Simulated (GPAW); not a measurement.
ZrO2:

```xyz
12
Lattice="5.2600 0.0000 0.0000 0.0000 5.0680 0.0000 0.0000 0.0000 5.0770" Properties=species:S:1:pos:R:3 pbc="T T T"
Zr    2.7878    3.7148    1.2692
Zr    2.4722    1.3532    3.8077
Zr    0.1578    1.3532    1.2692
Zr    5.1022    3.7148    3.8077
O     3.8345    2.3465    2.5385
O     1.4255    2.7215    0.0000
O     1.2045    2.7215    2.5385
O     4.0555    2.3465    0.0000
O     4.5289    4.7234    2.0003
O     0.7311    0.3446    4.5388
O     1.8989    0.3446    2.0003
O     3.3611    4.7234    4.5388
```

Measurements of this composition are mostly on another form, of space group No. 14.

Base run:

```yaml
Program: GPAW 26.7.0
Functional: PBE
Potentials_or_basis: GPAW PAW data sets (gpaw-data 1.2.1)
Cutoff: 800 eV
Basis: pw
k_mesh: 4 × 4 × 4
Occupations: fermi-dirac, width 0.05 eV
Spin: no spin polarisation
Hubbard_terms: Zr d U = 5 eV
```

Its results: band gap on the k mesh 5.06 eV, indirect (least direct gap 5.31 eV); pressure 15.6 GPa; largest force 0.472 eV/Å.

Task: The run is repeated on the same cell with these changes: hubbard terms from Zr d U = 5 eV to Zr d U = 6 eV. What comes out?

Result: Band gap on the k mesh 5.29 eV, indirect (least direct gap 5.59 eV); pressure 18.1 GPa; largest force 0.562 eV/Å.

A k mesh can miss the band edges.

Cost: of two timed runs behind this (PBE+U single point; inputs of 12 atoms), the shorter needed 7.2 min of wall time and the longer 7.3 min, on one thread of Arm Neoverse V2. The hosts were shared with other jobs, which can slow a run.
